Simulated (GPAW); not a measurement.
The system is HfS2.

```
Hf S
1.0
     3.63966    0.00000    0.00000
    -1.81983    3.15204    0.00000
     0.00000    0.00000    6.05556
Hf S
1 2
Direct
  0.00000 0.00000 0.00000
  0.33333 0.66667 0.23605
  0.66667 0.33333 0.76395
```

The cell is a database's computed one.

- Program: GPAW 26.7.0
- Task: relaxation of cell and atoms
- Functional: PBE
- Dispersion: D3(BJ)
- Potentials or basis: GPAW PAW data sets (gpaw-data 1.2.1)
- Cutoff: 600 eV
- Basis: pw
- k mesh: 8 × 8 × 5
- Occupations: fermi-dirac, width 0.05 eV
- Spin: no spin polarisation

At the start: pressure -0.4 GPa; volume 23.16 Å³/atom.

Question: Where does the relaxation end?

Answer: Over 14 steps the energy falls by 9.3 meV/atom and the volume is 21.70 Å³/atom (-6.3 %); space group P-3m1 (No. 164, to 0.05 Å).

The path:
| step | energy change (eV) | largest force (eV/Å) | pressure (GPa) | volume (Å³) |
| --- | --- | --- | --- | --- |
| 1 | 0.0000 | 0.2561 | -0.36 | 69.47 |
| 2 | -0.0014 | 0.2294 | -0.45 | 69.44 |
| 3 | -0.0037 | 0.1813 | -0.61 | 69.35 |
| 4 | -0.0064 | 0.1226 | -0.78 | 69.20 |
| 5 | -0.0091 | 0.0675 | -0.88 | 68.96 |
| 6 | -0.0115 | 0.0292 | -0.85 | 68.61 |
| 7 | -0.0138 | 0.0151 | -0.66 | 68.16 |
| 8 | -0.0157 | 0.0236 | -0.34 | 67.65 |
| 9 | -0.0173 | 0.0453 | 0.05 | 67.07 |
| 10 | -0.0189 | 0.0579 | 0.34 | 66.51 |
| 11 | -0.0212 | 0.0422 | 0.39 | 66.05 |
| 12 | -0.0241 | 0.0033 | 0.15 | 65.72 |
| 13 | -0.0266 | 0.0470 | -0.18 | 65.45 |
| 14 | -0.0279 | 0.0320 | -0.21 | 65.09 |

Final structure:
```yaml
crystal:
  lattice:
    - [3.60936, 0.00000, 0.00000]
    - [-1.80468, 3.12580, 0.00000]
    - [0.00000, 0.00000, 5.76928]
  atoms:
    - { symbol: Hf, position: [0.00000, 0.00000, 0.00000] }
    - { symbol: S, position: [0.33333, 0.66667, 0.25297] }
    - { symbol: S, position: [0.66667, 0.33333, 0.74703] }
```

Caveat: the real-space grid changes only in steps as the cell moves.

Timing: the PBE+D3(BJ) cell relaxation behind this (3 atoms in its input) took 7.6 min (wall time) on one thread of Arm Neoverse V2. The host was shared with other jobs, which can slow a run.
